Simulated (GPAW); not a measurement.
SmZn in GPAW: convergence with bands over the usual count

Crystal: SmZn.

```xyz
2
Lattice="3.6220 0.0000 0.0000 0.0000 3.6220 0.0000 0.0000 0.0000 3.6220" Properties=species:S:1:pos:R:3 pbc="T T T"
Sm    0.0000    0.0000    0.0000
Zn    1.8110    1.8110    1.8110
```

| Quantity | Value |
| --- | --- |
| Program | GPAW 26.7.0 |
| Task | convergence study |
| Functional | PBE |
| Potentials or basis | GPAW PAW data sets (gpaw-data 1.2.1) |
| Cutoff | 800 eV |
| Basis | pw |
| k mesh | 6 × 6 × 6 |
| Occupations | fermi-dirac, width 0.05 eV |
| Spin | collinear spin, ferromagnetic start |
| Starting moments | [5.0, 0.0] μB |

These are the settings of the first run; the series varies bands over the usual count, with any setting tied to it.

Hardware: 1 thread of Arm Neoverse V1 (shared host).

| bands over the usual count | energy less the tightest run, at zero smearing (meV/atom) | SCF cycles | CPU time (s) | peak memory (GiB) |
| --- | --- | --- | --- | --- |
| 0.72 | 0.00 | 15 | 50 | 0.22 |
| 0.8 | 0.00 | 15 | 56 | 0.22 |
| 0.9 | 0.00 | 15 | 63 | 0.23 |
| 1 | 0.00 | 15 | 69 | 0.23 |
| 1.3 | 0.00 | 14 | 84 | 0.25 |
| 1.7 | 0.00 | 15 | 110 | 0.26 |
| 2.5 | 0.00 | 15 | 180 | 0.3 |

Against the tightest run, the energy stays within 1 meV/atom from 0.72 on. The tightest run that finished is the yardstick and may itself not be fully converged.

Caveat, for the tightest run too: one-centre terms of the f shell are cut off; the magnetic or orbital state may not be the lowest. The state reached can hang on the start; a lower one may exist.
